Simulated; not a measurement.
# ScAs: the change of pressure with volume scale

Periodic Kohn-Sham DFT of a crystal at fixed atoms, scaled to volume_scale times the given cell; pressure positive in compression, energy less spherical unpolarised free atoms, largest_vzz the field gradient of largest size among the nuclei. The results are calculated, by an electronic-structure code.

The cell before it is scaled or strained (space group Fm-3m, No. 225):
```
CELL_PARAMETERS angstrom
0.00000 2.74110 2.74110
2.74110 0.00000 2.74110
2.74110 2.74110 0.00000
ATOMIC_POSITIONS crystal
Sc 0.00000 0.00000 0.00000
As 0.50000 0.50000 0.50000
```

Settings of every row: method frozen-core PAW; functional PBEsol; relativity scalar; k mesh 10x10x10; filling fermi-dirac; smearing width 0.05 eV; wave cutoff 420 eV; paw set soft_2.

Atom start moment: 0 on all atoms.

Limits: PAW files made with PBE; the cell comes from a prototype or a list of computed structures and needn't be the stable phase.

```
row  volume scale  V (Å³/atom)  pressure (GPa)
  1        0.9405        19.37           2.072
  2          0.98       20.184          -1.751
  3             1       20.596          -3.407
  4          1.02       21.008               ?
  5          1.06       21.831          -7.459
```

Question: what pressure should row 4 give?

Worked fit of pressure. Take u = (V_r/V)^(2/3) − 1 with V_r = 20.39 Å³ an atom, which is twice the finite (Eulerian) strain; such expansions in the strain, on which the Birch-Murnaghan equation of state is built, carry the rest volume and the bulk modulus. The shown rows have u = 0.0348, 0.00679, -0.00668, -0.0445. Least squares give pressure = −2.6 + 123.244 × u + 315.95 × u² GPa; a straight line predicts inner rows, each left out in turn, worse (root mean square 0.32 against 0.0047 GPa). The rows lie off it by 0.000, -0.002, 0.002, 0.000. The pressure vanishes at u = 0.0201, or V = 19.79 Å³ an atom, and there the bulk modulus at fixed shape and fractions is B = −V dP/dV = (2/3)(1 + u) dP/du = 92.4 GPa. The withheld row has u = -0.01971, so the fit gives −2.6 + 123.244 × (-0.01971) + 315.95 × (-0.01971)² = -4.906 GPa.

The calculation gave -4.9 GPa. The fit lies 0.006 GPa (0.063 % of the column's range) below it; its largest miss of a shown row is 0.002 GPa.

Cost: 5 timed runs behind this (inputs of 2 atoms) took 2.1 to 13 s of wall time each (median 2.2 s), on one thread (processor not recorded). Launch command: `dft run input.yaml --threads 1 --pin off --max-ram 2048MiB --backend cpu --events-out ev --progress --plain --runs-dir out`. The program was a development build.
